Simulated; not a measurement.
This run on GdSi2 needs a look.

input.yaml

```yaml
crystal:
  lattice:
    - [4.0593057695, 0.0, 0.0]
    - [-2.0296528848, 3.5154619181, 0.0]
    - [0.0, 0.0, 4.07149625]
  atoms:
    - { symbol: Gd, position: [0.0, 0.0, 0.0], spin: 7.0 }
    - { symbol: Si, position: [0.3333333333, 0.6666666667, 0.5] }
    - { symbol: Si, position: [0.6666666667, 0.3333333333, 0.5] }
hamiltonian:
  xc: pbe
  pseudopotentials: { kind: paw }
magnetization:
  spin_polarized: true
kpoints:
  mp_grid: { grid: [1, 1, 1] }
scf:
  occupations: { method: fermi_dirac, width: 0.05 }
  max_iter: 60
output:
  forces: true
  stress: true
  eigenvalues: true
relax:
  f_tol: 0.01
  max_steps: 40
  cell: { stress_tol: 0.05 }
```

Potentials or basis: built-in PAW.

The run is started by

```bash
$ dft run input.yaml --threads 2 --pin off --max-ram 5632MiB --backend cpu --events-out ev --progress --plain --runs-dir out
```

Output:

```text
Warning: RAYON_NUM_THREADS=2 ignored (pool sized by the plan → 2); use --threads N
The last accepted step is kept in <dir> (removed where the run ends without a failure and the disk answers)
Engine: dft, aarch64-unknown-linux-gnu
Pseudopotentials: kind: paw
Pseudopotential: Gd, paw, valence charge 18, recommended cutoff 420 eV (normal), Gd.paw
Pseudopotential: Si, paw, valence charge 4, recommended cutoff 420 eV (normal), Si.paw
Functional definition: PBE
  parameter kappa = 0.804
  parameter beta = 0.06672455060314922
  exchange = pbe_x(kappa = kappa, mu = beta*pi^2/3)
  correlation = pbe_c(beta = beta)
Crystal: 3 atoms, lattice volume = 58.102 Å³
Basis set: ecut = 420 eV, 1141 PW (Γ), exchange–correlation on 60×60×60 points (8 copies of the dense FFT grid, shifted against one another)
Bands: 21, of which v1, the nominal top of the filled ones, is band 13 counted from 1 (12 counted from 0)
Symmetry: 24 space group operations
Space group: P6/mmm (ITA 191), of the structure as read, at distance tolerance 3.9e-5 Å
Magnetic group: BNS 191.233 (UNI 1463), of the structure as read, at distance tolerance 3.9e-5 Å
[... 362 lines left out ...]
  E_nonlocal   = 327.452701
  E_hartree    = 1213.496999
  E_xc         = -352.450250
  E_vxc        = -357.703334  (∫ρ·V_xc dr)
  E_paw        = -7468.749701  (= ΣΔE_a)
  E_vpaw       = -101.675621  (= ΣTr[D̂ρ^β])
  E_aug_tail   = 0.000018  (compensation charges beyond the density's cutoff)
  E_ewald      = -2031.644783
  E_smearing   = -0.000002  (= −TS)
  E_closure    = 0.000000  (closes the sum)
  Σ components = -10612.038149   (vs F -10612.038149, Δ=0.00e0)
--- Forces (eV/Å), atoms counted from 1 ---
  atom   1  Gd    -0.00000000     0.00000000     0.00000000
  atom   2  Si     0.00000000    -0.00000000     0.00000000
  atom   3  Si    -0.00000000     0.00000000     0.00000000
  max |Σ_I F_I| component: 4.31e-27 eV/Å
--- Stress (GPa, compression-positive) ---
       -0.011666       0.000000       0.000000
        0.000000      -0.011666       0.000000
        0.000000       0.000000      -0.002742
  P = ⅓ Tr σ = -0.0087 GPa (-0.087 kbar)
[... 3 lines left out ...]
--- Relaxed structure (16 steps of the walk, 15 accepted, 2 SCFs on fresh bases) ---
  F+E_penalty+E_count = -10612.03814949 eV   max|allowed force component| = 2.186e-26 eV/Å   (the final SCF, on the basis selected at the relaxed cell)
  cell:  # Å, volume = 60.4138 Å³
    - [5.371335442275649, 3.819814448396267e-11, 0.0]
    - [-2.6856677211709052, 4.651712945239336, 0.0]
    - [0.0, 0.0, 2.417915386765715]
  atoms:
    - { symbol: Gd, position: [-1.5931682550127408e-34, -1.7053593004886798e-34, 0.0] }
    - { symbol: Si, position: [0.3333333333333334, 0.6666666666666666, 0.49999999999999994] }
    - { symbol: Si, position: [0.6666666666666666, 0.33333333333333326, 0.49999999999999994] }
```

Problem. How did it end, and where is the flaw?

Solution. Self-consistency was reached. The input holds a flaw that was put in on purpose: one k-point for a small cell (kpoints.mp_grid.grid = 1 × 1 × 1). The program doesn't stop on it, so the numbers can't be trusted though the run ends normally.

Time and hardware: the PBE cell relaxation behind this (3 atoms in its input) took 9.1 s of wall time on 2 threads of Arm Neoverse V2, with a peak memory of 0.3 GiB. The host was shared, and the program was a development build.
